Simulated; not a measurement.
## Ni: the effect of functional

Crystal: Ni.

```
Ni
1.0
     0.00000    1.77165    1.77165
     1.77165    0.00000    1.77165
     1.77165    1.77165    0.00000
Ni
1
Direct
  0.00000 0.00000 0.00000
```

The cell isn't the ideal one: volume scaled by 1.06.

Alike in all runs:

- Program: an electronic-structure code
- Task: single point
- Potentials or basis: all-electron LAPW, scalar-relativistic
- Basis error allowed: 0.001 eV/atom
- k mesh: 13 × 13 × 13
- Occupations: fermi-dirac, width 0.05 eV
- Spin: collinear spin, ferromagnetic start
- Starting moments: [1.0] μB

```tsv
functional	cutoff	pressure (GPa)	moment (μB)
LDA	306 eV (chosen from the basis error)	?	?
PBEsol	305 eV (chosen from the basis error)	-13.5	0.63
r2SCAN	305 eV (chosen from the basis error)	-10.4	0.79
```

What does the run with functional LDA give?

Pressure -20.6 GPa; moment 0.63 μB.

Wall times: LDA single point, 8.2 s; PBEsol single point, 9.8 s; r2SCAN single point, 24 s. They ran on 2 threads of Arm Neoverse V1. This isn't a like-for-like benchmark. The hosts were shared, so the times are rough. The program was a development build.
